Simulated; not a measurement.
## LiHO: computed DOS

```cif
data_structure
_symmetry_space_group_name_H-M 'P 1'
_symmetry_Int_Tables_number 1
_cell_length_a 3.5460
_cell_length_b 3.5460
_cell_length_c 4.3340
_cell_angle_alpha 90.000
_cell_angle_beta 90.000
_cell_angle_gamma 90.000
_cell_volume 54.50
loop_
_atom_site_label
_atom_site_type_symbol
_atom_site_fract_x
_atom_site_fract_y
_atom_site_fract_z
_atom_site_occupancy
Li1 Li 0.00000 0.00000 0.00000 1
Li2 Li 0.50000 0.50000 0.00000 1
H1 H 0.00000 0.50000 0.40720 1
H2 H 0.50000 0.00000 0.59280 1
O1 O 0.00000 0.50000 0.19410 1
O2 O 0.50000 0.00000 0.80590 1
```

The runs use the primitive cell with vectors (3.546, 0.000, 0.000), (0.000, 3.546, 0.000), (0.000, 0.000, 4.334) Å, to which the k mesh refers.

The cell comes from COD entry 9008958, which wasn't checked; take it as a given geometry.

All numbers below come from an electronic-structure code, DFT, PBE, all-electron LAPW, scalar-relativistic.

The runs use a Γ-centred 7×7×6 k mesh, Fermi–Dirac smearing of 0.02 eV, basis error target 0.5 meV/atom, no spin polarisation.

States per eV and cell, averaged over 0.4 eV, from -5.0 to 6.8 eV, with energies (bin centres) from the valence-band top; empty bins are left out. The partial columns, the largest 4 alone, are projections on Löwdin-orthogonalised atomic shells (those that the program's projection atoms carry: the occupied ones and, for some elements, an empty d or f shell; other empty shells have no column), summed over atoms of an element. Weights on diffuse s and p shells depend on that basis and aren't pure angular character.

```
E (eV)  total  O 2p  H 1s  Li 2s  O 2s
  -4.9   3.22  2.32  0.45   0.16  0.24
  -4.5   5.39  4.00  0.65   0.14  0.51
  -4.1   1.26  0.94  0.14   0.02  0.13
  -3.7   0.13  0.10  0.01   0.00  0.02
  -1.7   0.13  0.12  0.00   0.01  0.00
  -1.3   6.31  5.84  0.02   0.31  0.03
  -0.9   5.58  5.27  0.02   0.12  0.04
  -0.5   5.95  5.74  0.01   0.05  0.02
  -0.1   2.03  1.99  0.00   0.01  0.00
   4.7   0.12  0.01  0.02   0.06  0.03
   5.1   0.29  0.03  0.06   0.11  0.05
   5.5   0.52  0.06  0.15   0.15  0.08
   5.9   0.60  0.07  0.18   0.16  0.08
   6.3   0.66  0.08  0.21   0.17  0.08
   6.7   1.04  0.13  0.33   0.28  0.11
```

Task: Which of the resolved shells contributes most in the top eV of the valence band?

Result: O 2p, with 97 % of all states there; Li 2s follows with 1 %.

Time and hardware: the run behind this (6 atoms in its input) needed 54 s on 2 threads (processor not recorded). The program was a development build.
